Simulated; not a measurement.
Ta₂O₅ (P2/m), zone-centre modes

The calculation used DFT PBEsol, scalar-relativistic, plane waves, PAW. Cutoff 420 eV, Γ-centred 8×8×4 k-points, Gaussian smearing of 0.05 eV. Spin–orbit coupling is left out, which can shift energies with elements as heavy as these. No spin polarisation.

Zero of the scan (relaxed at this level; it needn't be the usual structure):

```
CELL_PARAMETERS angstrom
3.83938 0.00000 -0.02739
0.00000 3.85982 0.00000
-1.86453 0.00000 6.51732
ATOMIC_POSITIONS crystal
Ta 0.64637 0.00000 0.79215
Ta 0.35363 0.00000 0.20785
O 0.65055 0.50000 0.79907
O 0.34945 0.50000 0.20093
O 0.18550 0.00000 0.87029
O 0.81450 0.00000 0.12971
O 0.50000 0.00000 0.50000
```

Harmonic modes by finite displacements of 0.02 Å, without the LO–TO term.

Problem. At this geometry, is the structure stable against these modes?

Solution. No: 1 mode is unstable, the strongest at 21i cm⁻¹.

Problem. List the wavenumbers in cm⁻¹.

Solution. 21i, 0, 0, 0, 67, 86, 100, 158, 161, 203, 212, 244, 268, 310, 362, 484, 503, 522, 542, 666, 849.

Cost: 1 run of about 2.7 core-minutes, on AMD EPYC 9R45 (Zen 5) (shared hosts).